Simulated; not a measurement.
Input of a run:

input.yaml

```yaml
crystal:
  lattice:
    - [1.5733, -4.9345, 0.0]
    - [1.5733, 4.9345, 0.0]
    - [0.0, 0.0, 7.3019]
  atoms:
    - { symbol: Ir, position: [0.0, 0.0, 0.0] }
    - { symbol: Ir, position: [0.0, 0.0, 0.5] }
    - { symbol: Ca, position: [0.7502, 0.2498, 0.25] }
    - { symbol: Ca, position: [0.2498, 0.7502, 0.75] }
    - { symbol: O, position: [0.6276, 0.3724, 0.5505] }
    - { symbol: O, position: [0.3724, 0.6276, 0.0505] }
    - { symbol: O, position: [0.3724, 0.6276, 0.4495] }
    - { symbol: O, position: [0.6276, 0.3724, 0.9495] }
    - { symbol: O, position: [0.0756, 0.9244, 0.25] }
    - { symbol: O, position: [0.9244, 0.0756, 0.75] }
hamiltonian:
  xc: pbe
  pseudopotentials: { kind: paw }
kpoints:
  mp_grid: { grid: [7, 7, 3] }
scf:
  occupations: { method: fermi_dirac, width: 0.05 }
output:
  forces: true
  stress: true
  eigenvalues: true
relax:
  f_tol: 0.01
  max_steps: 40
  cell: { stress_tol: 0.05, p_target: 2.0 }
```

Potentials or basis: built-in PAW.

Run with:

```console
$ dft run input.yaml --threads 4 --pin off --max-ram 11264MiB --backend cpu --events-out ev --progress --plain --runs-dir out
```

Question: What does it give for the relaxed cell?

Answer: a = 5.141 Å, b = 5.141 Å, c = 7.317 Å, α = 90.00°, β = 90.00°, γ = 143.72°.

Question: Estimate the relaxed volume.

Answer: 11.45 Å³/atom.

Question: What does it give for the band gap on the k mesh?

Answer: None (metal or under the smearing width).

Final structure:
```
Ir Ca O
1.0
     1.60068   -4.88591    0.00000
     1.60068    4.88591    0.00000
     0.00000    0.00000    7.31744
Ir Ca O
2 2 6
Direct
  0.00000 0.00000 0.00000
  0.00000 0.00000 0.50000
  0.75091 0.24909 0.25000
  0.24909 0.75091 0.75000
  0.62564 0.37436 0.54964
  0.37436 0.62564 0.04964
  0.37436 0.62564 0.45036
  0.62564 0.37436 0.95036
  0.07772 0.92228 0.25000
  0.92228 0.07772 0.75000
```

Caveat: the pressure holds a Pulay correction of +0.6 GPa for the finite cutoff. The run has no spin-orbit coupling, so splittings on Ir are missing.

Timing: the PBE cell relaxation behind this (10 atoms in its input) took 34 s of wall time on 4 threads of Arm Neoverse V2, with a peak memory of 0.56 GiB. The host was shared, and the program was a development build.
